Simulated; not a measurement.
All numbers below come from DFT PBE, scalar-relativistic, plane waves, PAW. Settings: cutoff 420 eV, Γ-centred meshes spaced at most about 0.3 Å⁻¹, and about 0.25 Å⁻¹ or finer for metals (2π included), Gaussian smearing. No spin polarisation.

These are static total energies at zero pressure.

Two relaxed structures of Y2Al3Si2:

A.

```
Y Al Si
1.0
     5.09939   -2.02475    0.00000
     5.09939    2.02475    0.00000
    -1.27139    0.00000    6.50269
Y Al Si
2 3 2
Direct
  0.61993 0.61993 0.32238
  0.38007 0.38007 0.67762
  0.30582 0.30582 0.13317
  0.69418 0.69418 0.86683
  0.00000 0.00000 0.00000
  0.09259 0.09259 0.64052
  0.90741 0.90741 0.35948
```

B.

```
Y Al Si
1.0
     3.98067    0.00000    0.00000
     0.00000    3.98067    0.00000
     0.00000    0.00000    8.64818
Y Al Si
2 3 2
Direct
  0.00000 0.00000 0.79304
  0.00000 0.00000 0.20696
  0.00000 0.50000 0.50000
  0.50000 0.00000 0.50000
  0.50000 0.50000 0.00000
  0.50000 0.50000 0.70054
  0.50000 0.50000 0.29946
```

Problem. Which is lower in energy, and by how much?

Solution. A is lower, by 138 meV/atom. A has space group C2/m (No. 12), 19.2 Å³/atom and no gap on its mesh; B has space group P4/mmm (No. 123), 19.6 Å³/atom and no gap. Counting Al or Y atoms around Si (for each partner element, those within 1.25 times its shortest distance or 1.15 times the sum of covalent radii, where it is the nearest in units of that sum or under 1.3; a plus sign parts groups by distance over the sum of covalent radii), A has Si 8 and B has Si 4+5. A holds Si–Si pairs (shortest 2.38 Å); in B the shortest Si–Si distance is 3.47 Å. In A, around Y lie 5 Si at 2.89–3.01 Å, 6 Al at 3.03–3.25 Å, 1 Al at 3.54 Å, 3 Y at 3.71–3.78 Å and 2 Y at 4.05 Å; Al on a site of symmetry m is surrounded by 2 Si at 2.61 Å, 2 Al at 2.78 Å, 3 Al at 3.07–3.08 Å and 4 Y at 3.19–3.25 Å; Si is surrounded by 1 Si at 2.38 Å, 3 Al at 2.61–2.73 Å and 5 Y at 2.89–3.01 Å; 1 more site not described. In B, Y is surrounded by 4 Si at 2.93 Å, 8 Al at 3.22–3.34 Å, 1 Y at 3.58 Å and 4 Y at 3.98 Å; Al on a site of symmetry mmm is surrounded by 4 Si at 2.64 Å, 4 Al at 2.81 Å and 4 Y at 3.22 Å; Si has 5 Al at 2.59–2.64 Å and 4 Y at 2.93 Å; 1 more site not described. Origin: A, reached from a measured cell (COD), among other starts; B, invented.

Cells relaxed within their symmetry can be saddle points.
